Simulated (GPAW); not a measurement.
Crystal: BaTe.

```
CELL_PARAMETERS angstrom
6.82000 0.00000 0.00000
0.00000 6.82000 0.00000
0.00000 0.00000 6.82000
ATOMIC_POSITIONS crystal
Ba 0.00000 0.00000 0.00000
Ba 0.00000 0.50000 0.50000
Ba 0.50000 0.00000 0.50000
Ba 0.50000 0.50000 0.00000
Te 0.50000 0.00000 0.00000
Te 0.00000 0.50000 0.00000
Te 0.00000 0.00000 0.50000
Te 0.50000 0.50000 0.50000
```

The cell isn't the ideal one: the cell as VASP's run set it.

| Item | Value |
| --- | --- |
| Program | GPAW 26.7.0 |
| Task | relaxation of cell and atoms |
| Functional | RPBE |
| Potentials or basis | the program's PAW data sets (release 1.2.1) made for this functional |
| Cutoff | 600 eV |
| Basis | pw |
| k mesh | 4 × 4 × 4 |
| Occupations | improved-tetrahedron-method |
| Spin | no spin polarisation |

At the start: pressure 5.5 GPa; volume 39.65 Å³/atom.

Question: How do energy, volume and symmetry change on relaxing?

Answer: Over 5 steps the energy falls by 99.3 meV/atom and the volume is 46.29 Å³/atom (+16.7 %); space group Fm-3m (No. 225, to 0.05 Å).

The path:
| step | energy change (eV) | largest force (eV/Å) | pressure (GPa) | volume (Å³) |
| --- | --- | --- | --- | --- |
| 1 | 0.0000 | 0.0000 | 5.46 | 317.21 |
| 2 | -0.0763 | 0.0000 | 5.13 | 319.52 |
| 3 | -0.6288 | 0.0000 | 2.16 | 344.41 |
| 4 | -0.7905 | 0.0000 | 0.29 | 366.48 |
| 5 | -0.7944 | 0.0000 | 0.02 | 370.29 |

Final structure:
```yaml
crystal:
  lattice:
    - [7.18096, 0.00000, 0.00000]
    - [0.00000, 7.18096, 0.00000]
    - [0.00000, 0.00000, 7.18096]
  atoms:
    - { symbol: Ba, position: [0.00000, 0.00000, 0.00000] }
    - { symbol: Ba, position: [0.00000, 0.50000, 0.50000] }
    - { symbol: Ba, position: [0.50000, 0.00000, 0.50000] }
    - { symbol: Ba, position: [0.50000, 0.50000, 0.00000] }
    - { symbol: Te, position: [0.50000, 0.00000, 0.00000] }
    - { symbol: Te, position: [0.00000, 0.50000, 0.00000] }
    - { symbol: Te, position: [0.00000, 0.00000, 0.50000] }
    - { symbol: Te, position: [0.50000, 0.50000, 0.50000] }
```

Caveat: the real-space grid changes only in steps as the cell moves; the volume moved by over 15 % at a fixed basis, so the end points are rough.

Timing: the RPBE cell relaxation behind this (8 atoms in its input) needed 3.1 min (wall time) on one thread of AMD EPYC 9R45 (Zen 5). The host was shared with other jobs.
